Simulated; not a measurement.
The geometry is COD entry 1536814, unchecked; take it as a test cell. The listed cell was then made from it by scaling, straining or moving an atom.

An input for CaSi2: DFT, LDA, all-electron PAW with datasets made for the crystal, scalar-relativistic.

Command: `dft run input.yaml --threads 1 --pin off --max-ram 4096MiB --backend cpu --events-out ev --progress --plain --runs-dir out` The run took 11 s on 1 thread of Arm Neoverse V1, on a shared host, peak memory 0.42 GiB.

```yaml
crystal:
  lattice:
    - [3.7714074498, 0.0, 0.0]
    - [-1.8857037249, 3.2661346596, 0.0]
    - [0.0, 0.0, 5.0938477653]
  atoms:
    - { symbol: Ca, position: [0.0, 0.0, 0.0] }
    - { symbol: Si, position: [0.3333333333, 0.6666666667, 0.4] }
    - { symbol: Si, position: [0.6666666667, 0.3333333333, 0.6] }
kpoints:
  mp_grid: { grid: [11, 11, 7] }
scf:
  occupations: { method: fermi_dirac, width: 0.08 }
hamiltonian:
  xc: lda
  pseudopotentials: { kind: all_electron, datasets: crystal }
output:
  forces: true
  stress: true
  eigenvalues: true
  efg: { contact_densities: true }
```

Set-up and iterations as logged by the program (the results part is left out, to be predicted):

```
hamiltonian.pseudopotentials.datasets: crystal makes datasets for this crystal and solves the spheres of its atoms anew in each pass: cutoff 220.0 eV, the density's 880.0 eV; for an error of 0.50 meV an atom under PBE, 1.5 meV for the cell; an energy difference from a run of another recipe may be off by several times the error for the cell, under r2SCAN by more, where some 0.1 meV an atom stays at smaller errors; Si in spheres of 1.201 Å, 4 of its electrons in bands; Ca in spheres of 1.376 Å, 10 of its electrons in bands
band count auto-derived: 14 (N_el = 18.0; filled up to band 9; 13 by the electrons, moments and atoms)
Engine: dft
Pseudopotentials: kind: all_electron
Pseudopotential: Ca, paw, valence charge 10, recommended cutoff 220 eV (normal), Koelling and Harmon's equation, gaussian nucleus
Pseudopotential: Si, paw, valence charge 4, recommended cutoff 220 eV (normal), Koelling and Harmon's equation, gaussian nucleus
Functional definition: SPW92
  exchange = slater_x
  correlation = pw_c
Crystal: 3 atoms, lattice volume = 62.746 Å³
Basis set: ecut = 220 eV, 463 PW (Γ)
Bands: 14, of which v1, the nominal top of the filled ones, is band 9 counted from 1 (8 counted from 0)
Symmetry: 12 space group operations
Space group: P-3m1 (ITA 164), of the structure as read, at distance tolerance 4.0e-5 Å
k-points: 94 of 847
Non-local potential: Ca, projectors of the file, l = 0: 2, l = 1: 2, l = 2: 2
Non-local potential: Si, projectors of the file, l = 0: 1, l = 1: 1
PAW form: soft (Blöchl's): semilocal exchange-correlation on the pseudo side does not see the compensation charge
PAW one-centre angular grid: Ca, 110 points (default); XC on its mesh's 1969 points in the sphere
PAW one-centre angular grid: Si, 110 points (default); XC on its mesh's 1955 points in the sphere
Initial density: superposition of atomic densities (neutral atoms: chi_scale 0, normalization atom)
Initial wavefunctions: pseudopotential atomic-orbital guess
Functional: x = slater, c = lda
iter 1 solved again at ethr=3.06e-3 eV; its pass at ethr=1.00e-1 eV (dr2=5.51e-1 eV) is discarded
SCF iter   1: F=—  HF=-34202.003413 eV  |F-HF|=—  |Δ(HF+E_count)|=         —  Δρ=2.81e-2  dr2=5.90e-1  ethr=3.06e-3  ⟨swp⟩=4.0  Hψ=8554  notcnv=0
SCF iter   2: F=—  HF=-34201.931439 eV  |F-HF|=—  |Δ(HF+E_count)|=   7.20e-2  Δρ=1.73e-2  dr2=2.24e-1  ethr=3.06e-3  ⟨swp⟩=2.0  Hψ=2634  notcnv=0  defer=1
iter 3 solved again at ethr=5.25e-5 eV; its pass at ethr=1.24e-3 eV (dr2=9.45e-3 eV) is discarded
SCF iter   3: F=—  HF=-34201.897873 eV  |F-HF|=—  |Δ(HF+E_count)|=   3.36e-2  Δρ=2.78e-3  dr2=1.02e-2  ethr=5.25e-5  ⟨swp⟩=2.3  Hψ=6789  notcnv=0  defer=24
SCF iter   4: F=—  HF=-34201.897655 eV  |F-HF|=—  |Δ(HF+E_count)|=   2.18e-4  Δρ=1.94e-3  dr2=8.77e-3  ethr=5.25e-5  ⟨swp⟩=4.1  Hψ=3767  notcnv=0  defer=4
SCF iter   5: F=—  HF=-34201.894949 eV  |F-HF|=—  |Δ(HF+E_count)|=   2.71e-3  Δρ=4.49e-4  dr2=4.01e-4  ethr=4.87e-5  ⟨swp⟩=3.1  Hψ=3573  notcnv=0  defer=5
SCF iter   6: F=—  HF=-34201.894901 eV  |F-HF|=—  |Δ(HF+E_count)|=   4.84e-5  Δρ=1.04e-4  dr2=1.04e-5  ethr=2.23e-6  ⟨swp⟩=4.0  Hψ=2735  notcnv=0  defer=1
SCF iter   7: F=—  HF=-34201.894901 eV  |F-HF|=—  |Δ(HF+E_count)|=   8.22e-7  Δρ=3.34e-5  dr2=1.05e-6  ethr=5.77e-8  ⟨swp⟩=3.9  Hψ=2772  notcnv=0  defer=1
SCF iter   8: F=—  HF=-34201.894901 eV  |F-HF|=—  |Δ(HF+E_count)|=   2.88e-7  Δρ=1.32e-5  dr2=2.47e-7  ethr=5.83e-9  ⟨swp⟩=2.8  Hψ=2332  notcnv=0  defer=1
SCF iter   9: F=-34201.894901 eV  HF=-34201.894901 eV  |F-HF|=3.44e-9  |Δ(HF+E_count)|=   8.46e-8  Δρ=2.26e-6  dr2=3.88e-9  ethr=1.37e-9  ⟨swp⟩=3.7  Hψ=2616  notcnv=0  defer=1
```

What pressure will this run report?

-1.13 GPa (positive in compression).

How large will the largest force be?

0.761 eV/Å.
